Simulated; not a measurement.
Crystal: GaGeTe.

```
CELL_PARAMETERS angstrom
2.03608 1.17553 12.00491
-2.03608 1.17553 12.00491
0.00000 -2.35107 12.00491
ATOMIC_POSITIONS crystal
Te 0.88637 0.88637 0.88637
Te 0.11363 0.11363 0.11363
Ge 0.67776 0.67776 0.67776
Ge 0.32224 0.32224 0.32224
Ga 0.74541 0.74541 0.74541
Ga 0.25459 0.25459 0.25459
```

The cell is a database's computed one.

- Program: an electronic-structure code
- Task: relaxation of cell and atoms
- Functional: LDA
- Potentials or basis: built-in PAW
- Cutoff: 420 eV (not typed: the program's choice for these potentials)
- k mesh: 8 × 8 × 8
- Occupations: fermi-dirac, width 0.05 eV
- Spin: no spin polarisation

At the start: volume 28.73 Å³/atom.

**Question.** How do energy, volume and symmetry change on relaxing?

**Answer.** It ends after 6 steps and the volume is 26.47 Å³/atom (-7.9 %); space group R-3m (No. 166, to 0.05 Å).

Step by step:
```tsv
step	energy change (eV)	largest force (eV/Å)	volume (Å³)
1	0.0000	0.1313	172.40
2	-0.0673	0.1664	159.26
3	-0.0817	0.0035	158.60
4	-0.0824	0.0214	158.99
5	-0.0825	0.0063	158.84
6	-0.0801	0.0063	158.84
```

Final structure:
```
Te Ge Ga
1.0
     2.00674    1.15859   11.38646
    -2.00674    1.15859   11.38646
     0.00000   -2.31718   11.38646
Te Ge Ga
2 2 2
Direct
  0.88119 0.88119 0.88119
  0.11881 0.11881 0.11881
  0.67824 0.67824 0.67824
  0.32176 0.32176 0.32176
  0.74869 0.74869 0.74869
  0.25131 0.25131 0.25131
```

Caveat: the plane-wave basis is chosen anew once the cell has moved, so the energies of steps on either side of that aren't comparable; the PAW data sets come from PBE, with cores solved anew for the run's functional, which leaves a small shift of forces and pressure.

Run time: the LDA cell relaxation behind this (6 atoms in its input) took 2 min of wall time on 2 threads of Arm Neoverse V1, with a peak memory of 0.74 GiB. Launch command: `dft run input.yaml --threads 2 --pin off --max-ram 5632MiB --backend cpu --events-out ev --progress --plain --runs-dir out`. The host was shared, so the time is rough. The program was a development build.
